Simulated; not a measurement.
# Calculated 17O NMR of the central transition for SrH4O3

Cell: a Materials Project structure (computed, not necessarily an observed phase), atoms as given.

```cif
data_structure
_symmetry_space_group_name_H-M 'P 1'
_symmetry_Int_Tables_number 1
_cell_length_a 3.9372
_cell_length_b 5.6802
_cell_length_c 7.5765
_cell_angle_alpha 90.320
_cell_angle_beta 92.468
_cell_angle_gamma 93.914
_cell_volume 168.88
loop_
_atom_site_label
_atom_site_type_symbol
_atom_site_fract_x
_atom_site_fract_y
_atom_site_fract_z
_atom_site_occupancy
Sr1 Sr 0.98529 0.36373 0.29406 1
Sr2 Sr 0.99413 0.63497 0.77556 1
H3 H 0.31136 0.96283 0.14932 1
H4 H 0.77701 0.85204 0.13713 1
H5 H 0.78638 0.09890 0.65609 1
H6 H 0.20016 0.10739 0.65649 1
H7 H 0.48160 0.40162 0.55418 1
H8 H 0.49149 0.81627 0.57586 1
H9 H 0.45425 0.27182 0.02115 1
H10 H 0.60348 0.54980 0.02335 1
O11 O 0.91166 0.72131 0.10131 1
O12 O 0.00104 0.20958 0.63114 1
O13 O 0.45494 0.10849 0.17735 1
O14 O 0.49232 0.91391 0.68568 1
O15 O 0.51943 0.53221 0.47339 1
O16 O 0.46610 0.42645 0.94392 1
```

Atom numbers follow the list; atoms alike are taken as one site, whose name carries the number of the first.

Level of theory: DFT, PBE, plane waves and PAW, scalar-relativistic, 420 eV cutoff, Γ-centred 6×4×3 k-points, Fermi–Dirac smearing 0.02 eV.

17O has I = 5/2 and Q = -25.58 mb (Pyykkö 2018); at 28.2 T its Larmor frequency is ν₀ = 162.8 MHz. Only the quadrupole interaction is simulated: positions count from each site's isotropic chemical shift, and J coupling is left out, as are shift anisotropy and dipolar coupling, which fast spinning averages.

(1) Give C_Q, η, the quadrupolar product P_Q = |C_Q|(1 + η²/3)^½, the second-order isotropic shift and the breadth of the pattern (fast magic-angle spinning) for each O site.

Results:

(1) 

| site | first shell | C_Q (MHz) | η | P_Q (MHz) | δ_QIS (ppm) | breadth (kHz) |
| --- | --- | --- | --- | --- | --- | --- |
| O11 | 1 H at 0.98 Å; also 2 H at 1.59–2.04 Å, 2 Sr at 2.53–2.55 Å | -6.70 | 0.28 | 6.79 | -10.4 | 3.89 |
| O12 | 2 H at 1.02–1.04 Å, angle 104°; also 2 Sr at 2.65–2.70 Å | 6.41 | 0.83 | 7.10 | -11.4 | 4.20 |
| O13 | 1 H at 0.99 Å; also 2 H at 1.51–2.03 Å, 2 Sr at 2.58–2.61 Å | -6.94 | 0.14 | 6.96 | -11.0 | 3.98 |
| O14 | 1 H at 1.00 Å; also 2 H at 1.53–1.65 Å, 2 Sr at 2.55–2.68 Å | -5.79 | 0.12 | 5.80 | -7.62 | 2.75 |
| O15 | 1 H at 0.97 Å; also 1 H at 1.80 Å, 4 Sr at 2.56–3.23 Å | -8.12 | 0.04 | 8.12 | -14.9 | 5.27 |
| O16 | 2 H at 1.03–1.06 Å, angle 104°; also 4 Sr at 2.57–3.33 Å | 5.88 | 0.86 | 6.57 | -9.76 | 3.57 |

δ_QIS = −(ν_Q²/30ν₀²)[I(I+1) − 3/4](1 + η²/3) × 10⁶ ppm with ν_Q = 3|C_Q|/[2I(2I−1)]; it falls as 1/B₀² in ppm, and the breadth as 1/B₀ in kHz.

At O11, O13, O14 and O15 V_zz points along its bond to H (within 4°) in each case.

Cost: the run behind this (16 atoms in its input) took 54 s (wall time) on one thread of Arm Neoverse V1. The command was `dft run input.yaml --threads 1 --pin off --max-ram 2560MiB --backend cpu --events-out ev --progress --plain --runs-dir out`. The host was shared, so the time is rough. The program was a development build.
